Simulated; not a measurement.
## Computed properties of GdTiSi

```
Gd Ti Si
1.0
     4.04600    0.00000    0.00000
     0.00000    4.04600    0.00000
     0.00000    0.00000    7.64000
Gd Ti Si
2 2 2
Direct
  0.50000 0.00000 0.65100
  0.00000 0.50000 0.34900
  0.00000 0.00000 0.00000
  0.50000 0.50000 0.00000
  0.50000 0.00000 0.24400
  0.00000 0.50000 0.75600
```

Atom numbers follow the list: Gd1, Gd2, Ti3, Ti4, Si5, Si6.

The conventional cell has a = 4.046 Å, b = 4.046 Å, c = 7.640 Å, α = 90.00°, β = 90.00°, γ = 90.00°. Around Gd (atom 1) lie 5 Si at 2.97 to 3.11 Å and 4 Ti at 3.35 Å. Around Ti (atom 3) lie 4 Si at 2.75 Å and 4 Ti at 2.86 Å. Si (atom 5) has 4 Ti at 2.75 Å and 5 Gd at 2.97 to 3.11 Å as nearest neighbours.

The cell is COD entry 1521559, as deposited and not checked against the literature; nothing was relaxed.

Semilocal functionals without a Hubbard term describe localised f shells poorly; where the shell is localised, the real material differs.

Other magnetic orders may lie lower; this is the state that the run reached.

Spin–orbit coupling is left out, though it moves levels of the heavy atoms by tenths of an eV or more.

Levels of theory: DFT, PBE, all-electron LAPW, scalar-relativistic; DFT, PBE, PAW with the program's default frozen-core files, scalar-relativistic.

For LAPW: a Γ-centred 8×8×4 k mesh, Fermi–Dirac smearing of 0.05 eV, basis error target 1 meV/atom, spin-polarised from start moments Gd1 7, Gd2 7 μB. PAW takes a cutoff of 420 eV at this cell. The runs share mesh, smearing and spin set-up. Values come from LAPW unless marked.

- Pressure at this cell: -0.15 GPa
- Band gap: none: bands cross the Fermi level, a metal
- Stress xx, yy, zz (compression positive): -0.23, -0.23, 0.01 GPa
- Largest force: 0.657 eV/Å on Si5
- Moment of the cell: 13.89 μB
- Moments in the spheres: Gd1 7.23, Ti3 -0.49, Si5 -0.04 μB
- Density of states at the Fermi level (0.2 eV bin): 4.38 states/eV per cell
- Löwdin charges (with 0.32 e of the cell spilling out of the atomic basis, so their sizes and signs hang on that basis): Gd1 0.17, Ti3 0.55, Si5 -0.57 e
- Bader charges (from the PAW run): Gd1 +1.20, Ti3 +0.74, Si5 -1.94 e
- Volume per atom: 20.84 Å³

Time and hardware: of two timed runs behind this (inputs of 6 atoms), the shorter took 87 s of wall time and the longer 4.4 min, on 2 threads (processor not recorded). The program was a development build.
